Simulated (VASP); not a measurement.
# BN in VASP: how settings move the PBE single point

The PBE single point of the known phase of BN with 4 atoms a cell is repeated with altered inputs. Which of them can be trusted?

The COD entry's cell or inner coordinates are ideal or old and differ from later refinements, so a difference from it is no clean test against experiment.

Program: VASP 6.6.1. PAW datasets, plane waves. Spin-unpolarised throughout; all numbers are computed.

### Step 1. The cell

The cell comes from an earlier relaxation with r2SCAN in another program, then strained, with the atoms relaxed again.

The symmetry is P6_3mc (No. 186, hexagonal); a = 2.544 Å, c = 4.208 Å in the conventional setting, 5.90 Å³ an atom. B has 4 N at 1.56–1.58 Å; N has 4 B at 1.56–1.58 Å.

As a file:

```
CELL_PARAMETERS angstrom
2.54395 0.00000 0.00000
-1.27197 2.20312 0.00000
0.00000 0.00000 4.20782
ATOMIC_POSITIONS crystal
B 0.66667 0.33333 0.00020
B 0.33333 0.66667 0.50020
N 0.66667 0.33333 0.37480
N 0.33333 0.66667 0.87480
```

### Step 2. The reference run

The input, INCAR:

```
ENCUT = 520.000000
SIGMA = 0.020000
EDIFF = 1.00e-07
GGA = PE
PREC = Accurate
IBRION = -1
ISIF = 2
ISMEAR = -1
NBANDS = 16
NELM = 120
NSW = 0
LASPH = .TRUE.
LCHARG = .FALSE.
LWAVE = .FALSE.
LREAL = .FALSE.
```

The input, KPOINTS:

```
KPOINTS created by Atomic Simulation Environment
0
Gamma
12 12 6
0 0 0
```

The input, POSCAR:

```
B  N
 1.0000000000000000
     2.5439493142340242    0.0000000000000000    0.0000000000000000
    -1.2719746571170121    2.2031247320666667   -0.0000000000000000
     0.0000000000000000   -0.0000000000000000    4.2078167784816056
 B   N
   2   2
Cartesian
  1.2719746571170119  0.7343749106888888  0.0008566025894533
 -0.0000000000000000  1.4687498213777777  2.1047649918302564
  1.2719746571170119  0.7343749106888888  1.5770746893411491
 -0.0000000000000000  1.4687498213777777  3.6809830785819524
```

A file KPOINTS_OPT adds named points for the levels; it doesn't enter the self-consistent loop.

Potentials: the recommended PBE PAW datasets, 16 valence electrons.

Command:

```sh
> mpirun -np 1 vasp_std
```

### Step 3. Altered input 1

The input, INCAR:

```
ENCUT = 520.000000
SIGMA = 0.020000
EDIFF = 1.00e-07
GGA = PE
PREC = Accurate
IBRION = -1
ISIF = 2
ISMEAR = -1
NELM = 120
NSW = 0
LCHARG = .FALSE.
LWAVE = .FALSE.
LREAL = .FALSE.
IMIX = 1
AMIX = 0.1
LASPH = .FALSE.
NBANDS = 10
```

KPOINTS is that of step 2.

POSCAR is that of step 2.

### Step 4. Altered input 2

The input, INCAR:

```
ENCUT = 520.000000
EDIFF = 1.00e-07
GGA = PE
PREC = Accurate
IBRION = -1
ISIF = 2
NBANDS = 16
NELM = 120
NSW = 0
LASPH = .TRUE.
LCHARG = .FALSE.
LWAVE = .FALSE.
LREAL = .FALSE.
ISMEAR = 2
SIGMA = 0.3
```

KPOINTS is that of step 2.

POSCAR is that of step 2.

### Step 5. Altered input 3

The input, INCAR:

```
ENCUT = 520.000000
EDIFF = 1.00e-07
GGA = PE
PREC = Accurate
IBRION = -1
ISIF = 2
NBANDS = 16
NELM = 120
NSW = 0
LASPH = .TRUE.
LCHARG = .FALSE.
LWAVE = .FALSE.
LREAL = .FALSE.
ISMEAR = -5
SIGMA = 0.1
```

KPOINTS is that of step 2.

POSCAR is that of step 2.

### Step 6. Altered input 4

INCAR, as its differences from that of step 2:

```diff
@@ -7,5 +7,3 @@
 ISIF = 2
-ISMEAR = -1
 NBANDS = 16
-NELM = 120
 NSW = 0
@@ -15 +13,3 @@
 LREAL = .FALSE.
+NELM = 70
+ISMEAR = -5
```

The input, KPOINTS:

```
KPOINTS created by Atomic Simulation Environment
0
Gamma
1 1 2
0 0 0
```

POSCAR is that of step 2.

**Question.** What will these runs give? Wanted: for each run, changed; ending; energy change; pressure; electronic steps; usable.

The runs gave:

| run | changed | ending | energy change (meV/atom) | pressure (GPa) | gap on the mesh (eV; negative: overlap) | electronic steps | time | usable |
| --- | --- | --- | --- | --- | --- | --- | --- | --- |
| ref. | – | converged | 0 | 4.9 | 5.19 | 13 | 20 s | yes |
| 1 | IMIX = 1, AMIX = 0.1, LASPH = .FALSE., NBANDS = 10 | converged | 0.0 | 4.9 | 5.19 | 74 | 51 s | yes |
| 2 | ISMEAR = 2, SIGMA = 0.3 | converged | 0.0 | 4.9 | 5.19 | 13 | 18 s | no |
| 3 | ISMEAR = -5, SIGMA = 0.1 | converged | 0.0 | 4.9 | 5.19 | 13 | 20 s | yes |
| 4 | ISMEAR = -5, mesh 1×1×2 | refused | – | – | – | – | 0.9 s | no |

What this shows: Of 4 altered inputs, 1 gave no result, 1 ended normally on a faulty or unsound input, 2 gave usable results.

**Sources of the measured values.**

Q: What are the lattice constants?
A: High-resolution electron microscopy of a relaxed epitaxial film on c-plane sapphire gives approximately a = 2.58 Å and c = 4.29 Å [2]. The c value is unusually long, as bulk samples usually give about 4.2 Å. Zero-point motion lengthens both constants by roughly 0.01 Å over a static calculation, but it is present in film and bulk alike and so doesn't explain the excess.

Q: How stiff is it?
A: A Young's modulus of about 860 GPa is quoted from earlier work on a millimetre-size bulk crystal of 98% purity [2]. Nanoindentation of the sapphire-supported film along [0001], to a depth of only 15 nm, gives 339 GPa [2]. The film value lies even below the modulus of sapphire, roughly 400 GPa, so the substrate alone can't explain it; defects in the film may contribute. The bulk value is the better one for comparison with a perfect crystal.

Q: When does hexagonal BN transform?
A: On compression at room temperature, a Raman frequency drops abruptly near 13 GPa, with small hysteresis [1]. The authors believe that the new phase is wurtzite, citing earlier x-ray work and calculations [1]. This onset need not match a computed enthalpy crossing.

Q: How does the Raman mode then shift?
A: It rises by about 3.8 cm⁻¹/GPa above the transition [1].

Sources

[1] "Comparative High Pressure Raman Study of Boron Nitride Nanotubes and Hexagonal Boron Nitride" (2006, arXiv:cond-mat/0603223)
[2] "Chemically stabilized epitaxial wurtzite-BN thin film" (2018, arXiv:1801.09329)

Time and hardware: 4 of the runs behind this (VASP; inputs of 4 atoms) needed 18 to 51 s of wall time each, on one MPI rank of Intel Xeon Platinum 8488C. Among them: PBE single point, 20 s. The hosts were shared, so the times are rough.
